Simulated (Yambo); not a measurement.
# AlP (F-43m) in Yambo: notebook, part 3 of 3

Yambo 5.3.0.

## (5) Optical spectrum, LDA

optics7.in

```
optics
chi
Chimod= "HARTREE"
% BndsRnXd
 1 | 19 |
%
NGsBlkXd= 3 Ry
% LongDrXd
 0 | 0 | 1 |
%
% QpntsRXd
 1 | 1 |
%
% EnRngeXd
 0 | 30 | eV
%
% DmRngeXd
 0.1 | 0.1 | eV
%
ETStpsXd= 150
% XfnQP_E
 0.98 | 1.0 | 1.0 |
%
```

scf.in

```
&CONTROL
  calculation = 'scf'
  prefix = 'pwscf'
  outdir = './tmp'
  pseudo_dir = './pseudo'
/
&SYSTEM
  ibrav = 0
  nat = 2
  ntyp = 2
  ecutwfc = 48
  nbnd = 9
  occupations = 'smearing'
  smearing = 'fd'
  degauss = 0.00367493
  force_symmorphic = .true.
/
&ELECTRONS
  conv_thr = 4d-10
  electron_maxstep = 120
  mixing_beta = 0.5
/
ATOMIC_SPECIES
P     30.9738 P.upf
Al    26.9815 Al.upf
CELL_PARAMETERS bohr
   0.0000000000    5.1504485527    5.1504485527
   5.1504485527    0.0000000000    5.1504485527
   5.1504485527    5.1504485527    0.0000000000
ATOMIC_POSITIONS bohr
P      7.7256728290    7.7256728290    7.7256728290
Al     0.0000000000    0.0000000000    0.0000000000
K_POINTS automatic
8 8 8 0 0 0
```

nscf.in

```
&CONTROL
  calculation = 'nscf'
  prefix = 'pwscf'
  outdir = './tmp'
  pseudo_dir = './pseudo'
/
&SYSTEM
  ibrav = 0
  nat = 2
  ntyp = 2
  ecutwfc = 48
  nbnd = 154
  occupations = 'fixed'
  force_symmorphic = .true.
/
&ELECTRONS
  conv_thr = 1d-08
  diago_full_acc = .true.
  diago_thr_init = 1d-06
/
ATOMIC_SPECIES
P     30.9738 P.upf
Al    26.9815 Al.upf
CELL_PARAMETERS bohr
   0.0000000000    5.1504485527    5.1504485527
   5.1504485527    0.0000000000    5.1504485527
   5.1504485527    5.1504485527    0.0000000000
ATOMIC_POSITIONS bohr
P      7.7256728290    7.7256728290    7.7256728290
Al     0.0000000000    0.0000000000    0.0000000000
K_POINTS automatic
6 6 6 0 0 0
```

Potentials or basis: PseudoDojo 0.4.1 SR LDA standard.

Started as:

```
OMP_NUM_THREADS=1 pw.x -in scf.in > scf.out
OMP_NUM_THREADS=1 pw.x -in nscf.in > nscf.out
cd tmp/pwscf.save; p2y; mv SAVE ../..; cd ../..
OMP_NUM_THREADS=1 yambo
OMP_NUM_THREADS=1 yambo -F optics7.in -J optics7 -C optics7_out
```

Yambo's report:

```text
[... sections 02.01 to 02.04 as in the set-up run ...]

  [02.05] Energies & Occupations
  ==============================

  [X] === General ===
  [X] Electronic Temperature                        :  0.000000  0.000000 [eV K]
  [X] Bosonic    Temperature                        :  0.000000  0.000000 [eV K]
  [X] Finite Temperature mode                       : no
  [X] El. density                                   :  0.19757E+24 [cm-3]
  [X] Fermi Level                                   :  4.885257 [eV]

  [X] === Gaps and Widths ===
  [X] Conduction Band Min                           :  1.444978 [eV]
  [X] Valence Band Max                              :  0.000000 [eV]
  [X] Filled Bands                                  :   4
  [X] Empty Bands                                   :    5  154
  [X] Direct Gap                                    :  3.131369 [eV]
  [X] Direct Gap localized at k                     :  1
  [X] Indirect Gap                                  :  1.444978 [eV]
  [X] Indirect Gap between kpts                     :   1  13
  [X] Last valence band width                       :  2.714808 [eV]
  [X] 1st conduction band width                     :  2.796271 [eV]

 [03] Transferred momenta grid and indexing
 ==========================================

 IBZ Q-points                                      :  16
 BZ  Q-points                                      :  216

 K/Q-points units:
 rlu = crystal or reduced units; cc = cartesian coordinates; iku = interal k-units

 Q [ 1]         [rlu]:  0.000000  0.000000  0.000000
 Q [ 2]         [rlu]:  0.73490E-19  0.73490E-19  0.16667
 Q [ 3]         [rlu]:  0.14698E-18  0.14698E-18  0.33333
 Q [ 4]         [rlu]: -0.12730E-16 -0.12730E-16 -0.50000
 Q [ 5]         [rlu]:  0.26707E-17  0.16667      0.16667
 Q [ 6]         [rlu]: -0.49303E-17  0.16667      0.33333
 Q [ 7]         [rlu]: -0.32612E-16  0.16667      0.50000
 Q [ 8]         [rlu]: -0.12730E-16  0.16667     -0.33333
 Q [ 9]         [rlu]: -0.14698E-18  0.16667     -0.16667
 Q [10]         [rlu]:  0.53413E-17  0.33333      0.33333
 Q [11]         [rlu]:  0.25754E-17  0.33333      0.50000
 Q [12]         [rlu]: -0.10302E-16  0.33333     -0.33333
 Q [13]         [rlu]: -0.80120E-17 -0.50000     -0.50000
 Q [14]         [rlu]:  0.166667  0.333333  0.500000
 Q [15]         [rlu]:  0.166667  0.333333 -0.333333
 Q [16]         [rlu]:  0.166667 -0.500000 -0.333333

 [WARNING] [Xd] User bands 1-19 break level degeneracy

 [04] External/Internal QP corrections
 =====================================

 [QP_apply] Action to be applied: USER defined scissor

  [04.01]  QP corrections report
  ==============================

  [X+QP] === General ===
  [X+QP] Electronic Temperature                     :  0.000000  0.000000 [eV K]
  [X+QP] Bosonic    Temperature                     :  0.000000  0.000000 [eV K]
  [X+QP] Finite Temperature mode                    : no
  [X+QP] El. density                                :  0.19757E+24 [cm-3]
  [X+QP] Fermi Level                                :  0.000000 [eV]

  [X+QP] === Gaps and Widths ===
  [X+QP] Conduction Band Min                        :  2.424978 [eV]
  [X+QP] Valence Band Max                           :  0.000000 [eV]
  [X+QP] Filled Bands                               :   4
  [X+QP] Empty Bands                                :    5  154
  [X+QP] Direct Gap                                 :  4.111369 [eV]
  [X+QP] Direct Gap localized at k                  :  1
  [X+QP] Indirect Gap                               :  2.424978 [eV]
  [X+QP] Indirect Gap between kpts                  :   1  13
  [X+QP] Last valence band width                    :  2.714808 [eV]
  [X+QP] 1st conduction band width                  :  2.796271 [eV]

  [coarse-grid] Minimum Bare Gap        [ev]:  1.444978
  [coarse-grid] Minimum Gap Correction  [ev]:  0.980000

  Eqp @ K [ 1]
   -11.542     -0.40254E-09 -0.39945E-09   0.0000       4.1114       5.4627       5.4627       5.4627
  Eqp @ K [ 2]
  -11.23550  -1.90632  -0.24604  -0.24604   4.47414   5.89889   5.89889   6.52302
  Eqp @ K [ 3]
  -10.43614  -4.39373  -0.62073  -0.62073   3.89748   5.95098   5.95098   8.76031
  Eqp @ K [ 4]
  -9.837245 -5.600628 -0.771205 -0.771205  3.656868  5.721325  5.721325  9.073705
  Eqp @ K [ 5]
  -11.13230  -1.72904  -0.75785  -0.75785   4.46496   5.53965   6.76788   6.76788
  Eqp @ K [ 6]
  -10.48471  -3.65042  -1.36074  -1.18966   4.26871   5.83767   6.65762   7.32363
  Eqp @ K [ 7]
  -9.716944 -5.239992 -2.036575 -1.213764  4.184754  5.959479  6.842230  8.282723
  Eqp @ K [ 8]
  -9.933456 -4.838014 -2.265648 -0.832267  4.611175  5.992843  6.554096  8.587386
  Eqp @ K [ 9]
  -10.75641  -3.08966  -1.65671  -0.30979   5.22125   5.90661   6.21448   7.04121
  Eqp @ K [10]
  -10.04144  -4.06199  -1.75033  -1.75033   3.07190   4.04721   9.34173   9.34173
  Eqp @ K [11]
  -9.393013 -4.969269 -2.805331 -1.866836  3.132016  4.773929  9.287257  9.453635
  Eqp @ K [12]
  -9.332226 -4.951271 -3.589842 -1.486236  3.687968  7.278518  8.483531  8.678301
  Eqp @ K [13]
   -9.16451  -5.36977  -2.12821  -2.12821   2.42498   3.31862  11.90037  11.90037
  Eqp @ K [14]
  -9.801971 -4.473002 -2.720679 -1.617545  4.735505  5.713474  6.378034  9.105870
  Eqp @ K [15]
  -9.331238 -5.049185 -3.181262 -2.016449  4.934094  5.843194  7.774353  8.536846
  Eqp @ K [16]
  -9.125961 -5.098239 -2.956869 -2.714808  4.191906  5.186898  8.531517  8.881766

 [05] Dipoles
 ============

  [05.01] Setup: observables and procedures
  =========================================

  [WF-Oscillators/G space/Transverse up loader] Normalization (few states)  min/max  :  0.20230E-16   1.0000

  [WR./optics7//ndb.dipoles]------------------------------------------------------
   Brillouin Zone Q/K grids (IBZ/BZ)                :   16  216   16  216
   RL vectors                                       :  2085 [WF]
   Fragmentation                                    : yes
   Electronic Temperature                           :  0.000000 [K]
   Bosonic    Temperature                           :  0.000000 [K]
   DIP band range                                   :   1  19
   DIP band range limits                            :   4   5
   DIP e/h energy range                             : -1.000000 -1.000000 [eV]
   RL vectors in the sum                            :  2085
   [r,Vnl] included                                 : yes
   Bands ordered                                    : yes
   Direct v evaluation                              : no
   Approach used                                    : G-space v
   Dipoles computed                                 : R V P [G-space]
   Wavefunctions                                    : Slater exchange(X)+Perdew & Wang(C)

  [WARNING] [r,Vnl^pseudo] included in position and velocity dipoles.

  [WARNING] In case H contains other non local terms, these are neglected

 [06] Optics
 ===========

 [X-CG] R(p) Tot o/o(of R):    759  12960    100
```

o-optics7.eps_q1_inv_rpa_dyson:

```text
# Absorption @ Q(1):   0.00000000      0.00000000      1.00000000    [q->0 direction]
#
# [ X ] Hartree size                              :   51
# [GEN] GF Energies                               : Slater exchange(X)+Perdew & Wang(C)+ user defined corrections @E
# [GEN] Green`s Function                          : T-ordered
#
# [GEN] Gauge                                     : Length
# [GEN] [r,Vnl] included                          : yes
#
#    E[1] [eV]          Im(eps)            Re(eps)            Im(eps_o)          Re(eps_o)
#
        0.000000           0.108999           7.535088           0.133055           8.488370
        0.201342           0.109472           7.543472           0.133627           8.498343
        0.402685           0.110905           7.568776           0.135358           8.528443
        0.604027           0.113345           7.611457           0.138306           8.579220
        0.805369           0.116871           7.672302           0.142567           8.651623
        1.006711           0.121603           7.752472           0.148286           8.747049
[... 142 lines left out ...]
        29.79866           0.012525           0.593103           0.009924           0.642619
        30.00000           0.011993           0.600397           0.010468           0.646588
#
```

Results:

```
Band gap on the k mesh, mean-field level                              : 1.44 eV, indirect (least direct gap 3.13 eV)
Electronic dielectric constant along the field                        : 7.54
Electronic dielectric constant along the field, independent particles : 8.49
Peak of the energy-loss function                                      : 17.5 eV
```

Dielectric function (along the field direction of the input):
```tsv
energy (eV)	real part	imaginary part
0.40	7.57	0.11
1.01	7.75	0.12
1.61	8.13	0.15
2.42	9.08	0.22
3.02	10.42	0.34
3.62	13.16	0.75
4.43	23.66	13.48
5.03	10.86	20.21
5.64	-21.25	20.78
6.44	-2.13	7.20
7.05	-2.26	4.96
7.65	-2.19	5.08
8.46	-3.48	7.28
9.06	-5.34	2.80
9.66	-3.42	1.87
10.47	-2.49	1.23
11.07	-1.38	1.89
11.68	-1.76	1.02
12.48	-1.57	1.10
13.09	-1.08	0.61
13.69	-0.54	1.31
14.50	-0.50	0.57
15.10	-0.60	0.46
15.70	-0.33	0.31
16.51	-0.21	0.33
17.11	-0.07	0.26
17.72	0.08	0.28
18.52	0.05	0.20
19.13	0.16	0.26
19.93	0.08	0.25
```

Energy-loss function:
```
energy (eV)   loss
        0.0  0.002
        1.2  0.002
        2.6  0.003
        3.8  0.005
        5.2  0.038
        6.4  0.128
        7.9  0.176
        9.1  0.077
       10.5  0.160
       11.7  0.245
       13.1  0.396
       14.3  0.828
       15.7  1.517
       16.9  3.028
       18.3  2.762
       19.5  2.335
       20.9  1.858
       22.1  1.092
       23.6  0.507
       24.8  0.485
       26.2  0.410
       27.4  0.446
       28.8  0.100
       30.0  0.033
```

Caveat: the scissor is the correction of the direct gap in an earlier G0W0 run on the same states; spectra need much finer meshes, so this one isn't converged; these spectra lack excitons.

## (6) G0W0 quasiparticle levels, PBEsol

g0w00.in

```
gw0
dyson
el_el_corr
rim_cut
HF_and_locXC
ppa
em1d
RandQpts= 1000000
RandGvec= 50 RL
EXXRLvcs= 44 Ry
VXCRLvcs= 44 Ry
Chimod= "HARTREE"
% BndsRnXp
 1 | 154 |
%
NGsBlkXp= 8 Ry
% LongDrXp
 1 | 1 | 1 |
%
PPAPntXp= 27.21138 eV
% GbndRnge
 1 | 154 |
%
GTermKind= "BG"
DysSolver= "n"
ExtendOut
% QPkrange
 1 | 1 | 4 | 5 |
 13 | 13 | 4 | 5 |
%
```

Changes to scf.in since step 5:

```diff
@@ -10,3 +10,3 @@
   ntyp = 2
-  ecutwfc = 48
+  ecutwfc = 44
   nbnd = 9
```

Changes to nscf.in since step 5:

```diff
@@ -10,3 +10,3 @@
   ntyp = 2
-  ecutwfc = 48
+  ecutwfc = 44
   nbnd = 154
```

Potentials or basis: PseudoDojo 0.4.1 SR PBEsol standard.

Started as:

```
OMP_NUM_THREADS=1 pw.x -in scf.in > scf.out
OMP_NUM_THREADS=1 pw.x -in nscf.in > nscf.out
cd tmp/pwscf.save; p2y; mv SAVE ../..; cd ../..
OMP_NUM_THREADS=1 yambo
OMP_NUM_THREADS=1 yambo -F g0w00.in -J g0w00 -C g0w00_out
```

Yambo's report:

```text
[... sections 02.01 to 02.04 as in the set-up run ...]

  [02.05] Energies & Occupations
  ==============================

  [X] === General ===
  [X] Electronic Temperature                        :  0.000000  0.000000 [eV K]
  [X] Bosonic    Temperature                        :  0.000000  0.000000 [eV K]
  [X] Finite Temperature mode                       : no
  [X] El. density                                   :  0.19757E+24 [cm-3]
  [X] Fermi Level                                   :  5.024797 [eV]

  [X] === Gaps and Widths ===
  [X] Conduction Band Min                           :  1.425586 [eV]
  [X] Valence Band Max                              :  0.000000 [eV]
  [X] Filled Bands                                  :   4
  [X] Empty Bands                                   :    5  154
  [X] Direct Gap                                    :  3.214669 [eV]
  [X] Direct Gap localized at k                     :  1
  [X] Indirect Gap                                  :  1.425586 [eV]
[... 303 lines left out ...]
   GW approximation                                 : PPA
   PPA imaginary Energy                             :  27.21138 ev
   RIM G`s                                          :   51
   RIM random pts                                   :  1000000
   dS/dw steps                                      :  2
   dS/dw step                                       :  0.100000 ev
   X G`s                                            :  137 used
   X G`s                                            :  137 disk
   X bands                                          :    1  154
   X poles                                          :  100.0000 o/o
   X e/h E range                                    : -1.000000 -1.000000 ev
   X Hxc Kernel                                     : HARTREE
   X BZ energy Double Grid                          : no
   X Optical Averaged directions                    : none
   Sc/G bands                                       :    1  154
   Sc/G damping                                     :  0.100000 ev
   Sc bands terminator                              : yes
   Sc terminator kind                               : BG
   Sc Terminator pole                               :  40.81708
   Sx RL components                                 :  1411

   QP @ state[ 1 ] K range                          :  1  1
   QP @ state[ 1 ] b range                          :   4   5
   QP @ state[ 2 ] K range                          :  13  13
   QP @ state[ 2 ] b range                          :   4   5
   GF energies kind                                 : Perdew, Burke & Ernzerhof SOL(X)+Perdew, Burke & Ernzerhof SOL(C)
   GF WF`s kind                                     : Perdew, Burke & Ernzerhof SOL(X)+Perdew, Burke & Ernzerhof SOL(C)
   Xs energies kind                                 : Perdew, Burke & Ernzerhof SOL(X)+Perdew, Burke & Ernzerhof SOL(C)
   Xs WF`s kind                                     : Perdew, Burke & Ernzerhof SOL(X)+Perdew, Burke & Ernzerhof SOL(C)
```

r_setup:

```text
[02] CORE Variables Setup
 =========================

  [02.01] Unit cells
  ==================

  Cell kind             :  FCC
  Atoms in the cell     :  P  Al
  number of P  atoms    :  1
  number of Al atoms    :  1
[... 267 lines left out ...]

  [03.01] X indexes
  =================

   [03.01.01] Sigma indexes
   ========================

   [WR./SAVE//ndb.kindx]-----------------------------------------------------------
    Fragmentation                                    : no
    Polarization last K ( bz)                        :  216
    Polarization last K (ibz)                        :  16
    QP states                                        :   1  16
    X grid is uniform                                : yes
    Grids (string)                                   :  X S
    Grids (int-vector)                               :  1  0  0  1
```

o-g0w00.qp:

```text
# GW solver                                       : Newton
# GW approximation                                : PPA
# PPA imaginary Energy                            :   27.2113800    [ev]
[... 35 lines left out ...]
        13                  4                -2.136805          -3.106023          -0.969219          -10.90697          -13.95224           1.771697           2.076054          -8.544251           0.761036          -0.001099           14.28948           46.06268
        13                  5                 1.425586           1.487221           0.061635          -8.453800          -4.728531          -3.648079          -3.663635          -6.853509           0.798807          -0.001541          -13.10495           50.22621
#
```

What came out:

| Quantity | Value |
| --- | --- |
| Band gap on the k mesh, mean-field level | 1.43 eV, indirect (least direct gap 3.21 eV) |
| Quasiparticle gap | 2.39 eV |
| Least direct quasiparticle gap | 4.20 eV |
| Quasiparticle gap at Γ | 4.20 eV |
| Band gap of the same states before the correction | 1.43 eV |

Quasiparticle terms (eV):
```csv
k point,band,Kohn-Sham level,Vxc,Σx,Σc,Z,result
"(0.000, 0.000, 0.000)",4,0.00,-11.79,-13.97,1.00,0.77,-0.90
"(0.000, 0.000, 0.000)",5,3.21,-10.12,-5.75,-4.26,0.78,3.30
"(0.000, -0.500, -0.500)",4,-2.14,-10.91,-13.95,1.77,0.76,-3.11
"(0.000, -0.500, -0.500)",5,1.43,-8.45,-4.73,-3.65,0.80,1.49
```

Caveat: this version prints the column dSc/dw multiplied by 27.2; the terminator is approximate in this version, by hundredths of an eV.

## (7) Overview

```csv
task,level,potentials or basis,cutoff (eV),form of the LDA,random integration of the Coulomb term,direction of the field or of q to 0,broadening,states corrected,gap on the mesh (eV)
G0W0 quasiparticle levels,LDA,PseudoDojo 0.4.1 SR LDA standard,653,PW92,yes,x + y + z,0.1 eV,Γ and the k points of the band edges,-
Hartree-Fock levels,LDA,PseudoDojo 0.4.1 SR LDA standard,653,PW92,yes,-,-,all k points,-
optical spectrum,LDA,PseudoDojo 0.4.1 SR LDA standard,653,PW92,-,x + y + z,0.1 eV,-,1.44
optical spectrum,LDA,PseudoDojo 0.4.1 SR LDA standard,653,PW92,-,z,0.1 eV,-,1.44
G0W0 quasiparticle levels,PBEsol,PseudoDojo 0.4.1 SR PBEsol standard,599,-,yes,x + y + z,0.1 eV,Γ and the k points of the band edges,-
```

Alike in all rows: no spin polarisation; cell as given; k mesh 6 × 6 × 6; smearing fixed.

Caveats: this version prints the column dSc/dw multiplied by 27.2 (some runs); the terminator is approximate in this version, by hundredths of an eV (some runs); spectra need much finer meshes, so this one isn't converged (some runs); independent-particle spectra lack excitons (some runs); the scissor is the correction of the direct gap in an earlier G0W0 run on the same states (some runs); these spectra lack excitons (some runs).

Absolute energies hang on the potentials; compare differences alone.

## (8) Comparison with measurements

Step 2. Measured gap of AlP: 2.505 eV (indirect; 4.2 K; a printed reference work, data compilation). This calculation gives 2.43 eV (-0.08 eV). The value is that of G0W0 on LDA, without temperature or zero-point motion.

Step 3. Against the measured gap of AlP, 2.505 eV (indirect; 4.2 K; a printed reference work, data compilation), the calculated 7.38 eV is off by +4.87 eV. So large a miss can be the level of theory's own, or it may mean another phase, state or a wrong row. The value is that of Hartree-Fock on LDA, without temperature or zero-point motion.

Step 4. A measured gap of AlP is 2.505 eV (indirect; 4.2 K; a printed reference work, data compilation); the calculated 1.44 eV misses it by -1.06 eV. The value is that of LDA on a finite k mesh, which can miss the band edges, without temperature or zero-point motion. Semilocal functionals fall short of measured gaps as a rule.

Step 5. Against the measured gap of AlP, 2.505 eV (indirect; 4.2 K; a printed reference work, data compilation), the calculated 1.44 eV is off by -1.06 eV. The value is that of LDA on a finite k mesh, which can miss the band edges, without temperature or zero-point motion. Semilocal functionals fall short of measured gaps as a rule.

Step 6. A measured gap of AlP is 2.505 eV (indirect; 4.2 K; a printed reference work, data compilation); the calculated 2.39 eV misses it by -0.12 eV. The value is that of G0W0 on PBEsol, without temperature or zero-point motion.
